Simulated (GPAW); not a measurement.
CsI:

```
CELL_PARAMETERS angstrom
4.56670 0.00000 0.00000
0.00000 4.56670 0.00000
0.00000 0.00000 4.56670
ATOMIC_POSITIONS crystal
Cs 0.00000 0.00000 0.00000
I 0.50000 0.50000 0.50000
```

* Program: GPAW 26.7.0
* Task: relaxation of cell and atoms
* Functional: AM05
* Potentials or basis: PAW data sets generated in the run's folder for this functional
* Cutoff: 600 eV
* Basis: pw
* k mesh: 5 × 5 × 5
* Occupations: fermi-dirac, width 0.05 eV
* Spin: no spin polarisation

At the start: pressure 0.4 GPa; volume 47.62 Å³/atom.

Q: Where does the relaxation end?

A: Over 3 steps the energy falls by 2.1 meV/atom and the volume is 49.29 Å³/atom (+3.5 %); space group Pm-3m (No. 221, to 0.05 Å).

Step by step:
```
step  energy change (eV)  largest force (eV/Å)  pressure (GPa)  volume (Å³)
   1              0.0000                0.0000            0.38        95.24
   2             -0.0005                0.0000            0.35        95.47
   3             -0.0042                0.0000            0.02        98.57
```

Final structure:
```cif
data_structure
_symmetry_space_group_name_H-M 'P 1'
_symmetry_Int_Tables_number 1
_cell_length_a 4.6194
_cell_length_b 4.6194
_cell_length_c 4.6194
_cell_angle_alpha 90.000
_cell_angle_beta 90.000
_cell_angle_gamma 90.000
_cell_volume 98.57
loop_
_atom_site_label
_atom_site_type_symbol
_atom_site_fract_x
_atom_site_fract_y
_atom_site_fract_z
_atom_site_occupancy
Cs1 Cs 0.00000 0.00000 0.00000 1
I1 I 0.50000 0.50000 0.50000 1
```

Caveat: the real-space grid changes only in steps as the cell moves.

Run time: the AM05 cell relaxation behind this (2 atoms in its input) took 24 s of wall time on one thread of Arm Neoverse V2. The host was shared with other jobs.
